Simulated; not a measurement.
Yb vacancy in YbCu4Ni

All numbers are calculated (PBE, no spin polarisation, no spin-orbit coupling; PAW set soft_2, 420 eV, k-mesh 3×3×3), not measured.

The relaxed host crystal (no gap at this level of theory):

```
Cu Ni Yb
1.0
     0.00000    3.49950    3.49950
     3.49950    0.00000    3.49950
     3.49950    3.49950    0.00000
Cu Ni Yb
4 1 1
Direct
  0.62395 0.12816 0.62395
  0.62395 0.62395 0.12816
  0.62395 0.62395 0.62395
  0.12816 0.62395 0.62395
  0.25000 0.25000 0.25000
  0.00000 0.00000 0.00000
```

Supercell of 24 atoms, rows of the matrix [[-1,1,1],[-1,1,-1],[-1,-1,1]] times the cell vectors; Yb vacancy at (0.000, 0.000, 0.000) in fractions of the cell above. Atoms are relaxed at the host's cell, from a start shaken by 0.03 Å near the defect. The cell loses 1 of its 4 Yb, so this is a heavily defective crystal.

Q: How does the lattice relax around the defect?

A: Distances from the empty Yb site (Å), by shell of the perfect crystal:

| shell | perfect crystal | relaxed, charge 0 |
| --- | --- | --- |
| 12 Cu | 2.90 | 2.85 (2.84 to 2.86) |
| 4 Ni | 3.03 | 3.08 |

```csv
charge,gap of the cell on the mesh (eV)
0,0.00
```

Formation energy of the neutral defect: 3.12 eV, taking atoms from and to the elements' standard states (no corrections for gases), so it belongs to those chemical potentials alone.

Caveats: 4f shell without a U, which puts 4f levels too near the Fermi level; a metal with Cr, Mn, Fe, Co or Ni was run without spin, and may be magnetic; small supercell, so energies and levels can be off by tenths of an eV; one random start near the defect, so other minima are possible.

Wall time of the runs, where recorded: PBE single point (24 atoms), 16 s; PBE cell relaxation (6 atoms), 31 s; PBE relaxation (23 atoms), 5.8 min. They ran on 8 threads of Arm Neoverse N1. Launch command: `dft run input.yaml --threads 8 --pin off --max-ram 14336MiB --backend cpu --events-out ev --progress --plain --runs-dir out`. The times give a sense of scale, and aren't a controlled comparison. The machines were shared, so the times are rough. The program was a development build.
